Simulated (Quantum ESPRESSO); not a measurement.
The system is NbRh.

```
CELL_PARAMETERS angstrom
2.84200 0.00000 0.00000
0.00000 2.84200 0.00000
0.00000 0.00000 3.80900
ATOMIC_POSITIONS crystal
Rh 0.50000 0.50000 0.50000
Nb 0.00000 0.00000 0.00000
```

- Program: Quantum ESPRESSO 7.5
- Task: phonons
- Functional: PBE
- Potentials or basis: GBRV 1.5 PBE
- Cutoff: 612 eV
- Density cutoff: 4898 eV
- k mesh: 9 × 9 × 7
- Occupations: gaussian, width 0.272 eV
- Spin: no spin polarisation
- Mixing beta: 0.5
- Most SCF iterations: 120
- SCF threshold: 4e-10 Ry

The cell and the atoms were relaxed first, to 15.85 Å³/atom (a = 2.859 Å, b = 2.859 Å, c = 3.878 Å, α = 90.00°, β = 90.00°, γ = 90.00°), and the response was taken there.

**Question.** Where do the zone-centre optical modes lie?

**Answer.** Eu at 149 cm⁻¹ (IR); A2u at 206 cm⁻¹ (IR).

Optical modes at Γ, degenerate ones joined:
```
cm⁻¹  components  symmetry  active in
 149           2        Eu         IR
 206           1       A2u         IR
```

Caveat: the mesh is thin for the phonons of a metal.

Timing: a run of the PBE phonon calculation behind this took 10 min of wall time on one thread of AMD EPYC 7R43 (Zen 3). The host was shared, so the time is rough.
